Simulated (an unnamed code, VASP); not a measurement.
FeNi (Tetrataenite) in VASP and in the unnamed code

The input INCAR:

```
SYSTEM = FeNi
PREC = Accurate ; ENCUT = 520
EDIFF = 1E-7 ; ISMEAR = -1
SIGMA = 0.05 ; LREAL = .FALSE.
LASPH = .TRUE. ; NELM = 150
ALGO = Normal ; ISIF = 2
LWAVE = .FALSE. ; LCHARG = .FALSE.
ISPIN = 2 ; MAGMOM = 1 3
LORBIT = 11 ; LMAXMIX = 4
GGA = PE ; NBANDS = 20
```

The input KPOINTS:

```
regular mesh
0
G
  10 10 8
  0 0 0
```

The input POSCAR:

```
FeNi
1.0
    2.5663327699      0.0000000000      0.0000000000
    0.0000000000      2.5663327699      0.0000000000
    0.0000000000      0.0000000000      3.6291369845
Ni Fe
1 1
Direct
    0.5000000000      0.5000000000      0.5000000000
    0.0000000000      0.0000000000      0.0000000000
```

Contents of input.yaml:

```yaml
crystal:
  lattice:
    - [2.5663327699, 0.0, 0.0]
    - [0.0, 2.5663327699, 0.0]
    - [0.0, 0.0, 3.6291369845]
  atoms:
    - { symbol: Ni, position: [0.5, 0.5, 0.5], spin: 1.0 }
    - { symbol: Fe, position: [0.0, 0.0, 0.0], spin: 3.0 }
hamiltonian:
  xc: pbe
  pseudopotentials: { kind: paw }
magnetization:
  spin_polarized: true
kpoints:
  mp_grid: { grid: [10, 10, 8] }
scf:
  occupations: { method: fermi_dirac, width: 0.05 }
output:
  forces: true
  stress: true
  eigenvalues: true
```

Change from the starting cell: volume scaled by 1.04.

Alike in both runs: task single point; functional PBE; k mesh 10 × 10 × 8; occupations fermi-dirac, width 0.05 eV; collinear spin, ferromagnetic start.

|  | VASP | unnamed code |
| --- | --- | --- |
| version | VASP 6.6.1 | unnamed code |
| potentials or method | VASP PAW PBE potentials, release 64 (Ni, Fe) | unnamed-code PAW |
| plane-wave cutoff (eV) | 520 | 420 |
| valence electrons in the cell | 18 | 34 |

|  | VASP | unnamed code | unnamed code less VASP |
| --- | --- | --- | --- |
| gap on the k mesh at the Fermi level (eV) | none | none | - |
| pressure (GPa) | -8.8 | -8.8 | 0.00 |
| largest component of the traceless stress (GPa) | 0.03 | 0.14 | +0.110 |
| net moment per atom (μB) | 1.68 | 1.69 | +0.006 |
| size of the moment on the site where the two differ most (μB) | 0.65 | 0.71 | +0.057 |

Site moments also hang on the region over which each program counts them. A gap of «none» marks a metal or a gap that the smearing closes. With one functional, cell and mesh, what is left measures potentials, basis and numerics. The two sets of potentials don't hold the same shells in valence.

Cost of the runs:

- unnamed code: 3.3 s of wall time on 2 threads of an Intel Xeon 6975P-C (Granite Rapids), started by `dft run input.yaml --threads 2 --pin off --max-ram 5120MiB --backend cpu --events-out ev --progress --plain --runs-dir out`.

Each run was timed once on a host shared with other jobs, which can slow it. A run may also have computed things that aren't shown. The unnamed code was a development build. These times show the scale of the cost.
